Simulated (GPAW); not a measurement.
Write an ASE script for GPAW 26.7.0 that does the following.

```
Task                : relaxation of cell and atoms
Functional          : PBEsol
Dispersion          : D3
Potentials or basis : PAW data sets generated in the run's folder for this functional
Cutoff              : 600 eV
Basis               : pw
k mesh              : 7 × 7 × 3
Occupations         : fermi-dirac, width 0.05 eV
Spin                : no spin polarisation
Maxiter             : 150
Optimizer           : LBFGS
Fmax                : 0.05 eV/Å
Max steps           : 100
```

Crystal: MoS2.

```
Mo S
1.0
     3.22746    0.00000    0.00000
    -1.61373    2.79507    0.00000
     0.00000    0.00000    6.31247
Mo S
1 2
Cartesian
  0.0000 0.0000 3.1562
  1.6137 0.9317 4.7008
  0.0000 1.8634 1.6117
```

Measurements of this composition are mostly on another form, of space group No. 194.

One way to write it, as run:

run.py

```python
from ase.calculators.mixing import SumCalculator
from ase.filters import FrechetCellFilter
from ase.io import write
from ase.optimize import LBFGS
from ase.spacegroup import crystal
from dftd3.ase import DFTD3
from gpaw import GPAW, PW, setup_paths

setup_paths.insert(0, '.')

# Mo 1b
# S 2d
atoms = crystal(['Mo', 'S'],
                basis=[[0.0, 0.0, 0.5],
                       [0.6666666667, 0.3333333333, 0.74468068]],
                spacegroup=164, setting=1,  # P-3m1
                cellpar=[3.22746456, 3.22746456, 6.31247342, 90.0, 90.0, 120.0],
                primitive_cell=True)

calc = GPAW(mode=PW(600),
            xc='PBEsol',
            kpts={'size': (7, 7, 3), 'gamma': True},
            occupations={'name': 'fermi-dirac', 'width': 0.05},
            nbands=25,
            convergence={'density': 1e-05, 'energy': 1e-05},
            maxiter=150,
            txt='gpaw.txt')
atoms.calc = SumCalculator([calc, DFTD3(method='pbesol', damping='d3zero')])
opt = LBFGS(FrechetCellFilter(atoms), trajectory='relax.traj', logfile='-')
done = opt.run(fmax=0.05, steps=100)
calc.write('gs.gpw')
write('result.traj', atoms)
print('Converged:', done)
print('Cell:', atoms.cell.cellpar().round(4))
print('Volume:', round(atoms.get_volume(), 4))
print(atoms.get_scaled_positions().round(5))
```

Potentials or basis: PAW data sets generated in the run's folder for this functional, pw.

Command:

```bash
$ gpaw-setup -f PBEsol Mo S
$ OMP_NUM_THREADS=1 python run.py
```

Results of the run:

```json
{"Relaxed volume": "16.15 Å³/atom", "Relaxed cell": "a = 3.157 Å, b = 3.157 Å, c = 5.614 Å, α = 90.00°, β = 90.00°, γ = 120.00°", "Space group after relaxing (to 0.05 Å)": "P-3m1 (No. 164)", "Energy gained by relaxing": "43.7 meV/atom", "Ionic steps": "13", "Pressure after relaxing": "0.2 GPa", "Largest force after relaxing": "0.055 eV/Å", "Band gap on the k mesh": "none (metal or under the smearing width)", "Dispersion energy per atom": "-0.239 eV"}
```

Caveat: the real-space grid changes only in steps as the cell moves.

Wall time 74 s on 1 thread of AMD EPYC 9R45 96-Core Processor (Zen 5), with other jobs on the host, peak memory 0.31 GiB.
